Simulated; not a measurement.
# CsPbF₃: strain energy, fitted

CsPbF₃, Pm-3m, a = 4.905 Å. The structure is a COD entry; whether it is the stable form wasn't checked. The program: PBE, PAW, 420 eV, Γ-centred 6×6×6 mesh on 5 atoms, Gaussian smearing 0.02 eV; no spin polarisation. Series: uniaxial strain along a, with b, c and atoms relaxed; x is the strain in per cent. y is the free energy over the unstrained cell, V0 = 23.608 Å³/atom.

```tsv
x (%)	y (meV/atom)
-3.0	?
-2.0	2.33
-1.0	0.55
0.0	0.00
1.0	0.48
2.0	1.92
3.0	4.17
```

Task: Fit y = c2 x² + c3 x³ to the other rows, turn c2 into a modulus, and predict the missing energy.

Result: Least squares on the rows shown. y = 0.5330 x² − 0.02362 x³. In eV per unit strain² c2 is 5.330; this is Young's modulus along the axis (E = ½ Y V0 ε²): 2 × 5.330 × 160.2 / (23.608) = 72 GPa. At x = -3.0 the fit asked for gives 5.43 meV/atom. The run gave 5.44 meV/atom, so the fit is 0.01 meV/atom too low, within the rms miss on the fitted rows (0.02 meV/atom).

Spin–orbit coupling is left out, which can shift energies with elements as heavy as these.

Symmetry holds off the tilts and polar distortions that many cubic perovskites undergo.

Time and hardware: 14 of the runs behind this (inputs of 5 atoms) took 3.7 to 44 s of wall time each (median 16 s), on one thread of Intel Xeon Platinum 8488C (Sapphire Rapids). The hosts were shared with other jobs. The program was a development build.
